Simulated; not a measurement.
## ZnSe: moving Se off its site

ZnSe, F-43m, a = 5.668 Å (as given, not relaxed at this level: -0.1 GPa). The program: r2SCAN, PAW, 500 eV, Γ-centred 8×8×8 mesh on 2 atoms, Gaussian smearing 0.05 eV; no spin polarisation.

```
CELL_PARAMETERS angstrom
0.00000 2.83380 2.83380
2.83380 0.00000 2.83380
2.83380 2.83380 0.00000
ATOMIC_POSITIONS crystal
Zn 0.00000 0.00000 0.00000
Se 0.75000 0.75000 0.75000
```

Atom 2 (Se) moves by x along the unit vector (0.000, -0.707, -0.707), with its periodic images; all else is held. y is the free energy of the cell over the start, F the force along the path summed over the moved atoms. Symmetry makes y even in x.

```
  x (Å) y (meV) F (eV/Å)
-0.3000        ?         ?
-0.1500     62.6      0.85
 0.0000      0.0      0.00
 0.0375      3.9     -0.21
 0.0750     15.5     -0.41
 0.1125     35.0     -0.63
 0.1875     98.7     -1.08
 0.2250    143.7     -1.32
 0.2625    198.1     -1.58
```

Task: Fit y = c2 x² + c4 x⁴ to the energies of the other rows, give the force constant, and predict energy and force of the missing row.

Result: Least squares on the rows shown. y = 2738.2 x² + 1982.7 x⁴. The force constant is 2 c2 = 5.48 eV/Å² (for all images moving together, not for a lone atom). With two atoms in a cubic cell this is the optical mode at Γ without the LO field: ω = 521.5 √(2 c2/μ) = 204 cm⁻¹ for μ = 35.77 u. The force −dy/dx at the missing row is 1.86 eV/Å (computed 1.86). At x = -0.3000 the fit asked for gives 262.5 meV. The run gave 262.4 meV, so the fit is 0.1 meV too high, a small miss on the scale of the series.

Time and hardware: 9 of the runs behind this (r2SCAN single point; inputs of 2 atoms) took 5.4 to 28 s of wall time each (median 22 s), on one thread of Intel Xeon Platinum 8259CL (Skylake/Cascade Lake). Launch command: `dft run input.yaml --threads 1 --pin off --max-ram 2560MiB --backend cpu --events-out ev --progress --plain --runs-dir out`. The hosts were shared with other jobs. The program was a development build.
